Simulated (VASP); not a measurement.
A calculation with VASP 6.6.1 of PrBi (ASE script, Cartesian positions):

Contents of run.py:

```python
from ase.calculators.vasp import Vasp
from ase.dft.bandgap import bandgap
from ase.io import read

atoms = read('PrBi.xyz')
atoms.set_initial_magnetic_moments([0.0, 2.0])
calc = Vasp(
    directory='calc',
    xc='pbe',
    pp='PBE',
    setups='minimal',
    prec='Accurate',
    encut=500,
    ediff=1e-06,
    ismear=0,
    sigma=0.05,
    lreal=False,
    lasph=True,
    nelm=100,
    algo='Fast',
    isif=2,
    lwave=False,
    lcharg=False,
    ispin=2,
    lorbit=11,
    lmaxmix=6,
    kpts=[6, 6, 8],
    gamma=True,
    nbands=20,
)
atoms.calc = calc

print('energy (eV):', atoms.get_potential_energy())
print('free energy (eV):', atoms.get_potential_energy(force_consistent=True))
print('forces (eV/A):')
print(atoms.get_forces())
print('stress (eV/A^3, Voigt):', atoms.get_stress())
print('Fermi level (eV):', calc.get_fermi_level())
print('moment (muB):', atoms.get_magnetic_moment())
print('site moments (muB):', atoms.get_magnetic_moments())
gap, top, bottom = bandgap(calc)
print('band gap (eV):', gap, 'from (spin, k, band)', top, 'to', bottom)
```

PrBi.xyz

```xyz
2
Lattice="4.2777540000 0.0000000000 0.0000000000 0.0000000000 4.2777540000 0.0000000000 0.0000000000 0.0000000000 3.4790190000" Properties=species:S:1:pos:R:3 pbc="T T T"
Bi     0.0000000000      0.0000000000      0.0000000000
Pr     2.1388770000      2.1388770000      1.7395095000
```

Potentials or basis: VASP PAW PBE potentials, release 64 (Bi, Pr).

Launch:

```sh
$ python run.py
```

Measurements of this composition are mostly on another form, of space group No. 225.

Question: Write the same calculation in another form: native input, structure from a POSCAR.

Answer: As run:

File INCAR:

```
PREC = Accurate
ENCUT = 500
EDIFF = 1E-6
ISMEAR = 0
SIGMA = 0.05
LREAL = False
LASPH = True
NELM = 120
ALGO = Fast
ISIF = 2
LWAVE = False
LCHARG = False
ISPIN = 2
MAGMOM = 0 2
LORBIT = 11
LMAXMIX = 6
GGA = PE
NBANDS = 20
```

The input KPOINTS:

```
regular mesh
0
Gamma
  6 6 8
```

POSCAR

```
PrBi
4.2778
    0.999989246809      0.000000000000      0.000000000000
    0.000000000000      0.999989246809      0.000000000000
    0.000000000000      0.000000000000      0.813272944037
Bi Pr
1 1
Direct
    0.0000000000      0.0000000000      0.0000000000
    0.5000000000      0.5000000000      0.5000000000
```

Potentials or basis: VASP PAW PBE potentials, release 64 (Bi, Pr).

Command:

```sh
$ cat potpaw_PBE.64/Bi/POTCAR potpaw_PBE.64/Pr/POTCAR > POTCAR
$ mpirun -np 1 vasp_std > vasp.out
```

Both were run:

|  | ASE script, Cartesian positions | native input, structure from a POSCAR |
| --- | --- | --- |
| Pressure | -0.7 GPa | -0.7 GPa |
| Band gap on the k mesh | none (metal or under the smearing width) | none (metal or under the smearing width) |
| Net moment | 2.67 μB per cell | 2.67 μB per cell |
| Site moments | Bi -0.08; Pr +2.29 μB | Bi -0.08; Pr +2.29 μB |
| Valence electrons inside the program's atomic spheres | Bi 3.95; Pr 10.04 | Bi 3.95; Pr 10.04 |

Keys that steer only the numerical path or the files written may differ.

Caveat: the magnetic or orbital state may not be the lowest; spin-orbit coupling is left out, which moves the levels of the heavy elements; without U or exact exchange the f levels are misplaced, which can close gaps and shift moments and volumes.

Timing: of two timed runs behind this (PBE single point; inputs of 2 atoms), the shorter took 2.2 min of wall time and the longer 2.3 min, on one MPI rank of Intel Xeon 6975P-C (Granite Rapids). The hosts were shared with other jobs.
